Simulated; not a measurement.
# CaB2H8: gradients before and after relaxing the atoms

Start: a computed structure from the Materials Project (it need not be an observed phase).

```yaml
crystal:
  lattice:
    - [3.73867, -4.44063, 0.00000]
    - [3.73867, 4.44063, 0.00000]
    - [-3.70993, 0.00000, 6.80907]
  atoms:
    - { symbol: Ca, position: [0.35816, 0.64184, 0.25000] }
    - { symbol: Ca, position: [0.64184, 0.35816, 0.75000] }
    - { symbol: B, position: [0.17236, 0.44418, 0.83103] }
    - { symbol: B, position: [0.55582, 0.82764, 0.66897] }
    - { symbol: B, position: [0.82764, 0.55582, 0.16897] }
    - { symbol: B, position: [0.44418, 0.17236, 0.33103] }
    - { symbol: H, position: [0.22482, 0.28648, 0.71503] }
    - { symbol: H, position: [0.71352, 0.77518, 0.78497] }
    - { symbol: H, position: [0.77518, 0.71352, 0.28497] }
    - { symbol: H, position: [0.28648, 0.22482, 0.21503] }
    - { symbol: H, position: [0.08513, 0.33399, 0.92072] }
    - { symbol: H, position: [0.66601, 0.91487, 0.57928] }
    - { symbol: H, position: [0.91487, 0.66601, 0.07928] }
    - { symbol: H, position: [0.33399, 0.08513, 0.42072] }
    - { symbol: H, position: [0.37221, 0.64370, 0.55670] }
    - { symbol: H, position: [0.35630, 0.62779, 0.94330] }
    - { symbol: H, position: [0.62779, 0.35630, 0.44330] }
    - { symbol: H, position: [0.64370, 0.37221, 0.05670] }
    - { symbol: H, position: [0.01959, 0.52683, 0.73875] }
    - { symbol: H, position: [0.47317, 0.98041, 0.76125] }
    - { symbol: H, position: [0.98041, 0.47317, 0.26125] }
    - { symbol: H, position: [0.52683, 0.01959, 0.23875] }
```

Sites (sets of like atoms) are named by element and the number of their first atom in this list.

Level of theory: DFT, PBE, plane waves and PAW, scalar-relativistic, 420 eV cutoff, Γ-centred 5×5×4 k-points, Fermi–Dirac smearing 0.02 eV.

The largest force at the start is 0.094 eV/Å. Relaxing the ions at fixed cell moves them by 0.282 Å at most (atom 9, H) and 0.207 Å rms.

```csv
site,atom,moved (Å),first shell before,first shell after,V_zz before (10²¹ V/m²),η before
Ca,1,0.145,12 H at 2.28–2.90 Å; also 4 B at 2.86–2.87 Å,12 H at 2.31–2.66 Å,1.28,0.38
B,3,0.183,4 H at 1.22–1.24 Å,4 H at 1.22–1.23 Å,0.22,0.25
H7,7,0.282,1 B at 1.22 Å,1 B at 1.22 Å,1.86,0.13
H11,11,0.078,1 B at 1.24 Å,1 B at 1.23 Å,1.62,0.14
H15,15,0.188,1 B at 1.23 Å,1 B at 1.23 Å,1.72,0.15
H19,19,0.268,1 B at 1.22 Å,1 B at 1.22 Å,1.79,0.16
```

Q: What are V_zz and η after the relaxation?

A: 

```tsv
site	atom	V_zz after	η after	change of V_zz
Ca	1	-1.00	0.05	–
B	3	-0.16	0.88	–
H7	7	1.80	0.15	-0.06
H11	11	1.67	0.13	+0.05
H15	15	1.68	0.13	-0.04
H19	19	1.79	0.15	0.00
```

The largest change of V_zz along a kept axis is on H7, from 1.86 to 1.80. The whole tensor moves most on Ca, by 0.96 along its most changed direction. In per cent, |V_zz| changes by -3 to +3 on H (all sites that start above 0.5, bar those whose gradient vanishes or changes sign or whose main axis turns by over 40°). On Ca, B the largest principal value lies along another axis in the second run, so the two V_zz can't be compared directly.

The lattice is static: at room temperature BH₄ may turn and average the couplings of its hydrogen.

Time and hardware: of two timed runs behind this (inputs of 22 atoms), the shorter needed 16 s of wall time and the longer 83 s, on one thread of Intel Xeon Platinum 8488C (Sapphire Rapids). Launch command: `dft run input.yaml --threads 1 --pin off --max-ram 2560MiB --backend cpu --events-out ev --progress --plain --runs-dir out`. The hosts were shared with other jobs. The program was a development build.
